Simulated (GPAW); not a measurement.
## Ti4Ag3 in GPAW: the effect of functional

The system is Ti4Ag3, a slab with vacuum.

```xyz
7
Lattice="2.9020 0.0000 0.0000 0.0000 2.9020 0.0000 0.0000 0.0000 27.2310" Properties=species:S:1:pos:R:3 pbc="T T T"
Ti    1.4510    1.4510    7.5000
Ag    0.0000    0.0000    9.5385
Ti    1.4510    1.4510   11.5770
Ag    0.0000    0.0000   13.6155
Ti    1.4510    1.4510   15.6540
Ag    0.0000    0.0000   17.6925
Ti    1.4510    1.4510   19.7310
```

The cell isn't the ideal one: the (0 0 1) slab of TiAg, cut from the database cell, not relaxed.

Alike in all runs:

* Program: GPAW 26.7.0
* Task: single point
* Cutoff: 450 eV
* Basis: pw
* k mesh: 9 × 9 × 1
* Occupations: fermi-dirac, width 0.05 eV
* Spin: no spin polarisation

```csv
functional,potentials or basis,largest force (eV/Å),work function (eV)
LDA,the program's PAW data sets (release 1.2.1) made for this functional,0.54,4.30
PBEsol,PAW data sets generated in the run's folder for this functional,0.31,4.12
RPBE,the program's PAW data sets (release 1.2.1) made for this functional,0.19,3.90
vdW-DF-cx,GPAW PAW data sets (gpaw-data 1.2.1),?,?
BEEF-vdW,GPAW PAW data sets (gpaw-data 1.2.1),0.27,4.19
revPBE,the program's PAW data sets (release 1.2.1) made for this functional,0.14,3.91
WC,PAW data sets generated in the run's folder for this functional,0.29,4.09
```

Q: What does the run with functional vdW-DF-cx give?

A: Largest force 0.11 eV/Å; work function 4.15 eV.

Caveats: the PAW data sets were made with another functional, which shifts forces and pressure a little (some runs).

Runs at the PBE level aren't shown here.

Wall-clock times with 7 atoms in the input: PBEsol single point, 88 s; LDA single point, 90 s; WC single point, 92 s; revPBE single point, 95 s; RPBE single point, 97 s; vdW-DF-cx single point, 99 s; BEEF-vdW single point, 1.8 min. They ran on one thread of Intel Xeon 6975P-C (Granite Rapids). This isn't a like-for-like benchmark. The hosts were shared, so the times are rough.
